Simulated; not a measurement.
Input of a run:

Contents of input.yaml:

```yaml
crystal:
  lattice:
    - [0.0, 3.265142, 3.265142]
    - [3.265142, 0.0, 3.265142]
    - [3.265142, 3.265142, 0.0]
  atoms:
    - { symbol: Sn, position: [0.0, 0.0, 0.0] }
    - { symbol: S, position: [0.25, 0.25, 0.25] }
hamiltonian:
  xc: pbe
  pseudopotentials: { kind: paw }
kpoints:
  mp_grid: { grid: [7, 7, 7] }
scf:
  occupations: { method: fermi_dirac, width: 0.05 }
output:
  forces: true
  stress: true
  eigenvalues: true
relax:
  f_tol: 0.01
  max_steps: 40
  cell: { stress_tol: 0.05, p_target: 20.0 }
```

Potentials or basis: built-in PAW.

Command:

```console
$ dft run input.yaml --threads 2 --pin off --max-ram 5632MiB --backend cpu --events-out ev --progress --plain --runs-dir out
```

Question: Predict the space group after relaxing (to 0.05 Å).

Answer: F-43m (No. 216).

Question: What does it give for the relaxed cell?

Answer: a = 4.131 Å, b = 4.131 Å, c = 4.131 Å, α = 60.00°, β = 60.00°, γ = 60.00°.

Final structure:
```yaml
crystal:
  lattice:
    - [0.00000, 2.92084, 2.92084]
    - [2.92084, 0.00000, 2.92084]
    - [2.92084, 2.92084, 0.00000]
  atoms:
    - { symbol: Sn, position: [0.00000, 0.00000, 0.00000] }
    - { symbol: S, position: [0.25000, 0.25000, 0.25000] }
```

The PBE cell relaxation behind this (2 atoms in its input) took 8.4 s on 2 threads of Arm Neoverse V1, with a peak memory of 0.34 GiB. The host was shared, so the time is rough. The program was a development build.
